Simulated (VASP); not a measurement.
A run of VASP 6.6.1:

INCAR

```
  ALGO = Normal
  EDIFF = 1E-6
  ENCUT = 520
  GGA = PE
  ISIF = 2
  ISMEAR = -1
  LASPH = T
  LCHARG = F
  LREAL = F
  LWAVE = F
  NBANDS = 35
  NELM = 100
  PREC = Accurate
  SIGMA = 0.1
```

KPOINTS

```
k-points
0
Gamma
  7 7 9
```

File POSCAR:

```
TiRh
1.0
    4.1599434951      0.0000000000      0.0000000000
    0.0000000000      4.1599434951      0.0000000000
    0.0000000000      0.0000000000      3.3804651586
Rh Ti
2 2
Direct
    0.0000000000      0.0000000000      0.0000000000
    0.5000000000      0.5000000000      0.0000000000
    0.0000000000      0.5000000000      0.5000000000
    0.5000000000      0.0000000000      0.5000000000
```

Potentials or basis: VASP PAW PBE potentials, release 64 (Rh_pv, Ti_sv).

The run is started by

```console
$ cat potpaw_PBE.64/Rh_pv/POTCAR potpaw_PBE.64/Ti_sv/POTCAR > POTCAR
$ mpirun -np 1 vasp_std > vasp.out
```

Hardware: 1 thread of Intel(R) Xeon(R) Platinum 8375C CPU @ 2.90GHz (Ice Lake) (shared host).

Q: Estimate the wall time of this run.

A: Wall time 90 s on 1 thread of Intel(R) Xeon(R) Platinum 8375C CPU @ 2.90GHz (Ice Lake), on a shared host, peak memory 0.23 GiB. Counts: scf iterations 15, k points 50.
